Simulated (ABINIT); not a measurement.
Runs of ABINIT 10.8.3 (patched build) on RbCl. The structure is cubic, space group Pm-3m (No. 221). The conventional cell has a = 3.936 Å, b = 3.936 Å, c = 3.936 Å, α = 90.00°, β = 90.00°, γ = 90.00°. Around Rb (site symmetry m-3m) lie 8 Cl at 3.41 Å. Around Cl (site symmetry m-3m) lie 8 Rb at 3.41 Å. Measurements of this composition are mostly on another form, of space group No. 225.

```tsv
task	level	potentials or basis	spin	fixed moment (μB)	cell	k mesh	cutoff (eV)	smearing	fine-grid cutoff	SCF scheme (iscf)	dispersion computed by	mixing weight of the magnetisation (diemixmag)	pulay history (npulayit)	other keys	gap on the mesh (eV)	pressure (GPa)	moment (μB)	largest force (eV/Å)
single point	PBE	JTH PAW PBE v2.0	off	-	as given	7 × 7 × 7	680	fermi-dirac 0.05 eV	1278.94 eV	-	-	-	-	-	4.98	1.0	-	-
single point	WC	PseudoDojo NC SR PBEsol v0.4.1 standard	collinear, ferromagnetic start	-	atoms moved at random, drawn with an rms of 0.15 Å	4 × 4 × 4	789	gaussian 0.02 eV	-	-	-	-	-	-	4.82	-0.5	0.00	0.10
single point	PBE+D4	PseudoDojo NC SR PBE v0.5 stringent	collinear, ferromagnetic start	-	as given	7 × 7 × 7	680	fermi-dirac 0.05 eV	-	3	dftd4 4.3.1	-	-	iscf = 3	4.99	(a)	0.00	-
single point	PBE	JTH PAW PBE v2.0	off	-	atoms moved at random, drawn with an rms of 0.05 Å	7 × 7 × 7	680	fermi-dirac 0.05 eV	1278.94 eV	-	-	-	-	-	4.98	1.1	-	0.08
single point	PBEsol	JTH PAW PBE v2.0	collinear, ferromagnetic start	0.0	as given	7 × 7 × 7	680	fixed	1278.94 eV	-	-	4	-	diemixmag = 4; nband = 28	-	-0.6	0.00	-
single point	PBE+D4	SG15 NC PBE v1.2	off	-	as given	7 × 7 × 7	680	fixed	-	-	dftd4 4.3.1	-	2	npulayit = 2	4.99	0.3	-	-
```

Q: Estimate the missing entries.

A: (a) 0.2.

Caveats: an odd mesh through Γ misses points on the zone boundary, where band edges often lie (some runs); small starting moments can end in a higher magnetic state in this program (some runs); the potentials were made for another functional, which shifts forces and pressure (some runs); the PAW data sets were made with another functional, which shifts forces and pressure a little (some runs); the total moment is fixed, so each spin has its own Fermi level (some runs).

A k mesh can miss the band edges, and the runs leave out spin-orbit coupling on Rb.

Wall-clock times with 2 atoms in the input: PBE+D4 single point (2 runs), 14 to 54 s each; PBE single point (2 runs), 17 s to 1.9 min each; WC single point, 66 s; PBEsol single point, 2.1 min. They ran on one thread of Arm Neoverse V1 or Arm Neoverse V2. The times give a sense of scale, and aren't a controlled comparison. The hosts were shared with other jobs, which can slow a run.
